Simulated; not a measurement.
One relaxed cell of CdIn2Te4 at several levels

A database entry relaxed whole under r2SCAN at zero pressure (I-4, No. 82):

```xyz
7
Lattice="-3.1821 3.1821 6.2869 3.1821 -3.1821 6.2869 3.1821 3.1821 -6.2869" Properties=species:S:1:pos:R:3 pbc="T T T"
Cd    0.0000    0.0000    0.0000
In    0.0000    0.0000    6.2869
In    0.0000    3.1821    3.1434
Te    1.7358    1.4775    1.7122
Te    1.4775    4.6285   -1.7122
Te    1.4464    1.7046    7.9990
Te    1.7046   -1.4464    4.5747
```

Its volume is 36.38 Å³ an atom, +6.7 % against the entry's 34.10, which is old or was flagged in a check.

Single points on this cell with plane-wave PAW DFT (r2SCAN 500 eV, hybrids 420 eV; fermi-dirac occupations of width 0.020 eV; no moments): r2SCAN on a 6×6×6 Γ-centred mesh; r2SCAN with spin-orbit coupling on a 4×4×4 Γ-centred mesh; HSE06 on a 4×4×4 Γ-centred mesh; PBE0 on a 4×4×4 Γ-centred mesh.

How do gap, pressure and charges move from level to level?

The runs give:

| level | gap (eV), or kind | pressure (GPa) | Bader charge of Cd (e) | Bader charge of In (e) | Bader charge of Te (e) |
| --- | --- | --- | --- | --- | --- |
| r2SCAN | 1.35 | 0.0 | +0.58 | +0.82 | -0.56 |
| r2SCAN with spin-orbit coupling | 1.08 | 0.0 | +0.58 | +0.81 | -0.55 |
| HSE06 | 1.66 | -0.2 | +0.60 | +0.84 | -0.57 |
| PBE0 | 2.25 | -0.3 | +0.60 | +0.85 | -0.57 |

Under r2SCAN the gap is 1.35 eV, over mesh and band path. HSE06 moves it by +0.31 eV and PBE0 by +0.90 eV; PBE0 keeps its exact exchange at long range, which widens the gap over HSE06's by 0.59 eV on their common mesh. Spin-orbit coupling moves the r2SCAN gap by -0.27 eV, which the hybrid values lack.

Caveats: the relaxation kept the start's symmetry; HSE06 is read on its mesh and at the zone's corners, PBE0 on its mesh alone; the relaxed cell lies far from the entry, by an error of the functional or of the entry; hybrid pressures are good to a few tenths of a GPa; pressure is positive in compression.

Run times: 5 timed runs behind this (inputs of 7 atoms) took 2.3 to 11 min of wall time each (median 5.4 min), on 2 threads of Intel Xeon Platinum 8375C (Ice Lake). Launch command: `dft run input.yaml --threads 2 --pin off --max-ram 5632MiB --backend cpu --events-out ev --progress --plain --runs-dir out`. The hosts were shared, and the program was a development build.
